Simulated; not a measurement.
Set up this calculation, as the native input.

```
Task                : elastic constants
Functional          : PBEsol
Potentials or basis : built-in PAW
Cutoff              : 420 eV (not typed: the program's choice for these potentials)
k mesh              : 10 × 10 × 10
Occupations         : fermi-dirac, width 0.05 eV
Spin                : no spin polarisation
Atoms under strain  : clamped
```

Crystal: TaMoW.

```
W Ta Mo
1.0
     0.00000    2.28605    6.74685
     1.60195    0.00000    6.74685
     1.60195    2.28605    0.00000
W Ta Mo
1 1 1
Direct
  0.33609 0.33609 0.66391
  0.66631 0.66631 0.33369
  0.99760 0.99760 0.00240
```

The cell comes from a database or a generator and needn't be the stable form of this composition.

These files were run (other wordings do the same):

input.yaml

```yaml
crystal:
  lattice:
    - [0.0, 2.28605429, 6.74685179]
    - [1.60194805, 0.0, 6.74685179]
    - [1.60194805, 2.28605429, 0.0]
  atoms:
    - { symbol: W, position: [0.33609378, 0.33609378, 0.66390622] }
    - { symbol: Ta, position: [0.66630794, 0.66630794, 0.33369206] }
    - { symbol: Mo, position: [0.99759927, 0.99759927, 0.00240073] }
hamiltonian:
  xc: pbesol
  pseudopotentials: { kind: paw }
kpoints:
  mp_grid: { grid: [10, 10, 10] }
scf:
  occupations: { method: fermi_dirac, width: 0.05 }
output:
  forces: true
  stress: true
elastic:
  mode: clamped_ion
  stencil: two_point
```

Potentials or basis: built-in PAW.

The run is started by

```sh
$ dft run input.yaml --threads 2 --pin off --max-ram 5632MiB --backend cpu --events-out ev --progress --plain --runs-dir out
```

Results of the run:

```yaml
Pressure: -5.9 GPa
Largest_force: 0.028 eV/Å
Band_gap_on_the_k_mesh: none (metal or under the smearing width)
Voigt_bulk_modulus: 247 GPa
```

Caveat: the cell is more than 3 GPa from zero pressure, which shifts response properties; elastic constants of metals need much finer meshes, so these are rough; the PAW data sets come from PBE, with cores solved anew for the run's functional, which leaves a small shift of forces and pressure.

It took 5.2 min on 2 threads of Arm Neoverse N1 (shared host), peak memory 0.7 GiB.
